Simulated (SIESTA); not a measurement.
Runs of SIESTA 5.4.2 on Cu. Symmetry: Fm-3m, No. 225, cubic system. The conventional cell has a = 3.615 Å, b = 3.615 Å, c = 3.615 Å, α = 90.00°, β = 90.00°, γ = 90.00°. Cu (site symmetry m-3m) is surrounded by 12 Cu at 2.56 Å. 

| task | level | potentials or basis | cell | optimiser | force tolerance | gap on the mesh (eV) | pressure (GPa) |
| --- | --- | --- | --- | --- | --- | --- | --- |
| relaxation of cell and atoms | PBEsol | PseudoDojo 0.4 standard (PBEsol files), DZP (energy shift 0.003 Ry; two zetas on semicore shells) | relaxed | Broyden | 0.04 eV/Å | none | 0.0 |
| single point | PBE | PseudoDojo 0.4 standard (PBE files), SZP (energy shift 0.003 Ry) | as given | - | - | none | (a) |
| single point | PBE | PseudoDojo 0.4 standard (PBE files), SZ (energy shift 0.003 Ry) | as given | - | - | none | 40.1 |
| single point | PBE | PseudoDojo 0.4 standard (PBE files), DZP (energy shift 0.003 Ry; two zetas on semicore shells) | as given | - | - | none | 1.1 |

Alike in all rows: no spin polarisation; k mesh 13 × 13 × 13; smearing fermi-dirac 0.05 eV; grid cutoff 800 Ry; energy shift 0.003 Ry.

**Question.** Fill in the values left out.

**Answer.** (a) -0.8.

Caveats: short orbitals over semicore shells can move pressures by several GPa; the basis of atomic orbitals isn't converged, which shifts pressures, moduli and gaps; the basis has no polarisation orbitals (some runs); the pressure on the cell as given is tens of GPa (some runs).

A gap of «none» marks a metal or a gap under the smearing width.

Wall time of the runs: PBE single point (3 runs), 8.5 to 34 s each on one thread of Intel Xeon Platinum 8259CL (Skylake/Cascade Lake); PBEsol cell relaxation, 2.1 min on one thread of Intel Xeon Platinum 8375C (Ice Lake). Launch command of the longest: `siesta < Cu.fdf > Cu.out 2>&1`. Each time covers all that its run computed. The hosts were shared with other jobs, which can slow a run.
